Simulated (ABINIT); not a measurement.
# CuO (Cccm) in ABINIT: notebook, part 2 of 2

ABINIT 10.8.3 (patched build). Earlier steps stand in the parts before.

## 3. Relaxation of cell and atoms, PBEsol

Contents of run.abi:

```
# Pseudopotentials
pp_dirpath "./"
pseudos "Cu.GGA_PBE-JTH.xml, O.GGA_PBE-JTH.xml"

# Structure
acell 3*1.0 Angstrom
rprim
     1.9909680000    -2.1535500000     0.0000000000
     1.9909680000     2.1535500000     0.0000000000
     0.0000000000     0.0000000000     5.1559280000
ntypat 2
znucl 29 8
natom 4
typat 1 1 2 2
xred
     0.5000000000     0.0000000000     0.0000000000
     0.0000000000     0.5000000000     0.5000000000
     0.5000000000     0.5000000000     0.2500000000
     0.5000000000     0.5000000000     0.7500000000
chkprim 0
chksymtnons 0
tolsym 1.0e-6

# Plane-wave basis
ecut 26.0
pawecutdg 48.0
pawxcdev 0

# k points
kptopt 1
ngkpt 5 5 3
nshiftk 1
shiftk 0.0 0.0 0.0

# Exchange and correlation
ixc -116133

# Bands and occupations
nband 30
occopt 3
tsmear 0.00183747

# SCF cycle
nstep 100
tolvrs 1.0e-9

# Output
iomode 3
prtwf 0
prtden 0
prteig 0
prtebands 0
enunit 2
prtvol 2

# Relaxation
ionmov 2
ntime 60
tolmxf 0.0002
optcell 2
dilatmx 1.08
ecutsm 0.5
```

Potentials or basis: JTH PAW PBE v2.0.

The run is started by

```sh
$ abinit run.abi > log 2>&1
```

run.abo:

```text
.Version 10.8.3 of ABINIT
 Symmetries : space group Cc c m (# 66); Bravais oC (1-face-center ortho.)
================================================================================
 Values of the parameters that define the memory need of the present run
     intxc =       0    ionmov =       2      iscf =      17    lmnmax =      18
     lnmax =       6     mgfft =      50  mpssoang =       3    mqgrid =    3282
     natom =       4  nloc_mem =       2    nspden =       1   nspinor =       1
    nsppol =       1      nsym =       8    n1xccc =       1    ntypat =       2
    occopt =       3   xclevel =       2
       mpw =        2390          nfft =       45000          nkpt =          18
 PAW method is used; the additional fine FFT grid is defined by:
   mgfftf=        72    nfftf =    115200
================================================================================
================================================================================

--------------------------------------------------------------------------------
------------- Echo of variables that govern the present computation ------------
--------------------------------------------------------------------------------
 -outvars: echo values of preprocessed input variables --------
            acell      1.8897261259E+00  1.8897261259E+00  1.8897261259E+00 Bohr
              amu      6.35460000E+01  1.59994000E+01
          chkprim           0
      chksymtnons           0
          dilatmx      1.08000000E+00
             ecut      2.60000000E+01 Hartree
           ecutsm      5.00000000E-01 Hartree
           enunit           2
           ionmov           2
              ixc     -116133
         kptrlatt        5    0    0      0    5    0      0    0    3
          kptrlen      2.77116130E+01
            natom           4
            nband          30
            ngfft          30      30      50
          ngfftdg          40      40      72
             nkpt          18
            nstep         100
             nsym           8
            ntime          60
           ntypat           2
           occopt           3
          optcell           2
        pawecutdg      4.80000000E+01 Hartree
         pawxcdev           0
[... 1659 lines left out ...]
)Next maximum=    3.6012E+00  at reduced coord.    0.5000    0.0000    0.0000
)     Minimum=    6.0606E-03  at reduced coord.    0.0000    0.5000    0.0000
)Next minimum=    6.0606E-03  at reduced coord.    0.5000    0.0000    0.5000
   Integrated=    5.0000E+01

--- !EnergyTerms
iteration_state     : {dtset: 1, itime: 10, icycle: 1, }
comment             : Components of total free energy in Hartree
kinetic             :  3.68188403803543E+01
hartree             :  1.09571120171606E+02
xc                  : -1.11903293780483E+01
Ewald energy        : -2.41104982571364E+02
psp_core            :  1.44952309939831E+01
local_psp           : -2.74529996717543E+02
PAW spherical_terms : -6.18874157857540E+01
internal            : -4.27827532906766E+02
'-kT*entropy'       : -5.83790224548537E-04
total_energy        : -4.27828116696990E+02
total_energy_eV     : -1.16417961303324E+04
...

--- !EnergyTermsDC
iteration_state     : {dtset: 1, itime: 10, icycle: 1, }
comment             : '"Double-counting" decomposition of free energy'
band_energy         : -4.47221956652736E+01
Ewald energy        : -2.41104982571364E+02
psp_core            :  1.44952309939831E+01
xc_dc               : -1.06196442927434E+02
PAW spherical_terms : -5.02991423841377E+01
internal            : -4.27827532554226E+02
'-kT*entropy'       : -5.83790224548537E-04
total_energy_dc     : -4.27828116344450E+02
total_energy_dc_eV  : -1.16417961207393E+04
...

--- !EnergyTermsWithPAWCore
iteration_state     : {dtset: 1, itime: 10, icycle: 1, }
comment             : 'Components of total free energy, including PAW core contributions'
Total energy        : -3.45726824222767E+03
Total energy DC     : -3.45726824187513E+03
Total energy (eV)   : -9.40770614952210E+04
Total energy DC (eV): -9.40770614856279E+04
...

 Cartesian components of stress tensor (hartree/bohr^3)
  sigma(1 1)=  2.10479377E-07  sigma(3 2)=  0.00000000E+00
  sigma(2 2)= -7.67628984E-07  sigma(3 1)=  0.00000000E+00
  sigma(3 3)= -1.93944044E-07  sigma(2 1)=  0.00000000E+00

-Cartesian components of stress tensor (GPa)         [Pressure=  7.3660E-03 GPa]
- sigma(1 1)=  6.19251705E-03  sigma(3 2)=  0.00000000E+00
- sigma(2 2)= -2.25844244E-02  sigma(3 1)=  0.00000000E+00
- sigma(3 3)= -5.70603076E-03  sigma(2 1)=  0.00000000E+00

== END DATASET(S) ==============================================================
================================================================================

 -outvars: echo values of variables after computation  --------
            acell      5.4633459539E+00  5.4633459539E+00  9.6620761993E+00 Bohr
           etotal     -4.2782811634E+02
            fcart     -0.0000000000E+00 -0.0000000000E+00 -0.0000000000E+00
                      -0.0000000000E+00 -0.0000000000E+00 -0.0000000000E+00
                      -0.0000000000E+00 -0.0000000000E+00 -0.0000000000E+00
                      -0.0000000000E+00 -0.0000000000E+00 -0.0000000000E+00
            rprim      7.0770061886E-01 -7.0651244438E-01  0.0000000000E+00
                       7.0770061886E-01  7.0651244438E-01  0.0000000000E+00
                       0.0000000000E+00  0.0000000000E+00  1.0000000000E+00
           strten      2.1047937653E-07 -7.6762898440E-07 -1.9394404367E-07
                       0.0000000000E+00  0.0000000000E+00  0.0000000000E+00
           xangst      1.0230089058E+00 -1.0212913531E+00  0.0000000000E+00
                       1.0230089058E+00  1.0212913531E+00  2.5564752656E+00
                       2.0460178116E+00  0.0000000000E+00  1.2782376328E+00
                       2.0460178116E+00  0.0000000000E+00  3.8347128984E+00
             xred      5.0000000000E-01  1.0264178723E-17  0.0000000000E+00
                       1.0264178723E-17  5.0000000000E-01  5.0000000000E-01
                       5.0000000000E-01  5.0000000000E-01  2.5000000000E-01
                       5.0000000000E-01  5.0000000000E-01  7.5000000000E-01
 Calculation completed.
```

What came out:

```yaml
Free_energy: -11641.7961 eV
Relaxed_volume: 10.68 Å³/atom
Relaxed_cell: a = 2.891 Å, b = 2.891 Å, c = 5.113 Å, α = 90.00°, β = 90.00°, γ = 89.90°
Space_group_after_relaxing_to_0.05_Å: P4_2/mmc (No. 131)
Energy_gained_by_relaxing: 8.5 meV/atom
Ionic_steps: 10
Pressure_after_relaxing: 0.0 GPa
Band_gap_on_the_k_mesh: none (metal or under the smearing width)
Valence_electrons_inside_the_program's_atomic_spheres: Cu 17.33; O 4.51
```

Step by step:
```
step  energy change (eV)  largest force (eV/Å)  pressure (GPa)  volume (Å³)
   1              0.0000                0.0000           -5.60        44.21
   2             -0.0207                0.0000           -2.88        43.46
   3             -0.0279                0.0000            0.16        42.69
   4             -0.0283                0.0000            0.09        42.70
   5             -0.0303                0.0000            0.00        42.62
   6             -0.0305                0.0000            0.04        42.61
   7             -0.0328                0.0000            0.26        42.59
   8             -0.0338                0.0000            0.29        42.63
   9             -0.0339                0.0000            0.12        42.69
  10             -0.0340                0.0000            0.01        42.74
```

Final structure:
```cif
data_structure
_symmetry_space_group_name_H-M 'P 1'
_symmetry_Int_Tables_number 1
_cell_length_a 2.8911
_cell_length_b 2.8911
_cell_length_c 5.1130
_cell_angle_alpha 90.000
_cell_angle_beta 90.000
_cell_angle_gamma 89.904
_cell_volume 42.74
loop_
_atom_site_label
_atom_site_type_symbol
_atom_site_fract_x
_atom_site_fract_y
_atom_site_fract_z
_atom_site_occupancy
Cu1 Cu 0.50000 0.00000 0.00000 1
Cu2 Cu 0.00000 0.50000 0.50000 1
O1 O 0.50000 0.50000 0.25000 1
O2 O 0.50000 0.50000 0.75000 1
```

Levels at points of the mesh, in eV from the Fermi level:
```csv
k point,band 23,band 24,band 25,band 26,band 27,band 28
"(0.00, 0.00, 0.00)",-2.41,-2.05,0.65,0.65,1.39,5.94
```

Caveat: the k mesh is coarse (spacing up to 0.43 Å⁻¹), so the values aren't converged; the PAW data sets were made with another functional, which shifts forces and pressure a little; the run has no spin polarisation; semilocal functionals often make such compounds metallic where correlation or magnetic order opens a gap, which also shifts bond lengths.
